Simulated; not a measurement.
**Spin–orbit splittings in LaAs**

```xyz
2
Lattice="0.0000 3.0625 3.0625 3.0625 0.0000 3.0625 3.0625 3.0625 0.0000" Properties=species:S:1:pos:R:3 pbc="T T T"
La    0.0000    0.0000    0.0000
As    3.0625    3.0625    3.0625
```

Atom numbers follow the list: La1, As2.

The cell is COD entry 9008656, as deposited and not checked against the literature; nothing was relaxed.

Levels of theory: DFT, PBE, all-electron LAPW, scalar-relativistic; DFT, PBE, all-electron LAPW, Dirac equation with spin-orbit coupling.

Settings: a Γ-centred 12×12×12 k mesh, Fermi–Dirac smearing of 0.05 eV, basis error target 1 meV/atom, no spin polarisation.

Levels between -6 and 2 eV, each run counted from its own valence-band top where it has a gap, else its Fermi level. Scalar levels are listed once for both spins; with the coupling every spinor state is counted. Levels near the edges of the range can cross them.

Task: At Γ (0.000, 0.000, 0.000) the scalar-relativistic levels are 0.09 (×3), 1.65 (×3). What are they with spin–orbit coupling?

Result: -0.13 (×2), 0.15 (×4), 1.58 (×4), 1.67 (×2).

Task: At U (0.625, 0.250, 0.625) the scalar-relativistic levels are -1.74, -1.18, -1.00, 1.26. What are they with spin–orbit coupling?

Result: -1.79 (×2), -1.22 (×2), -1.02 (×2), 1.24 (×2).

Task: At L (0.500, 0.500, 0.500) the scalar-relativistic levels are -3.21, -1.75 (×2). What are they with spin–orbit coupling?

Result: -3.25 (×2), -1.83 (×2), -1.74 (×2).

Cost: of two timed runs behind this (inputs of 2 atoms), the shorter took 9.5 s of wall time and the longer 3.4 min, on one thread (processor not recorded). The program was a development build.
